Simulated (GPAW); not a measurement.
# Ca3PbO in GPAW: convergence with k mesh

The system is Ca3PbO.

```
Pb Ca O
1.0
     4.84700    0.00000    0.00000
     0.00000    4.84700    0.00000
     0.00000    0.00000    4.84700
Pb Ca O
1 3 1
Direct
  0.00000 0.00000 0.00000
  0.50000 0.50000 0.00000
  0.50000 0.00000 0.50000
  0.00000 0.50000 0.50000
  0.50000 0.50000 0.50000
```

| Item | Value |
| --- | --- |
| Program | GPAW 26.7.0 |
| Task | convergence study |
| Functional | PBE |
| Potentials or basis | GPAW PAW data sets (gpaw-data 1.2.1) |
| Cutoff | 800 eV |
| Basis | pw |
| k mesh | 2 × 2 × 2 |
| Occupations | fermi-dirac, width 0.05 eV |
| Spin | no spin polarisation |

These are the settings of the first run; the series varies k mesh, with any setting tied to it.

Hardware: 1 thread of Arm Neoverse V1, on a shared host.

| k mesh | energy less the tightest run, at zero smearing (meV/atom) | pressure (GPa) | SCF cycles | CPU time (s) | peak memory (GiB) |
| --- | --- | --- | --- | --- | --- |
| 2 × 2 × 2 | 194.72 | 1.13 | 11 | 19 | 0.22 |
| 3 × 3 × 3 | 33.26 | 0.90 | 11 | 19 | 0.22 |
| 4 × 4 × 4 | 11.41 | 0.98 | 11 | 40 | 0.25 |
| 5 × 5 × 5 | 4.37 | 1.02 | 11 | 41 | 0.25 |
| 6 × 6 × 6 | 1.81 | 1.04 | 11 | 74 | 0.3 |
| 8 × 8 × 8 | 0.00 | 1.06 | 11 | 130 | 0.38 |

Against the tightest run, the pressure stays within 0.1 GPa from 4 × 4 × 4 on. Not settled before the last step: the energy (to 1 meV/atom). Meshes of other sizes hit other points, so gaps and Fermi surfaces needn't settle smoothly. The tightest run that finished is the yardstick and may itself not be fully converged.

Spin-orbit coupling is left out, which matters for the levels of Pb.
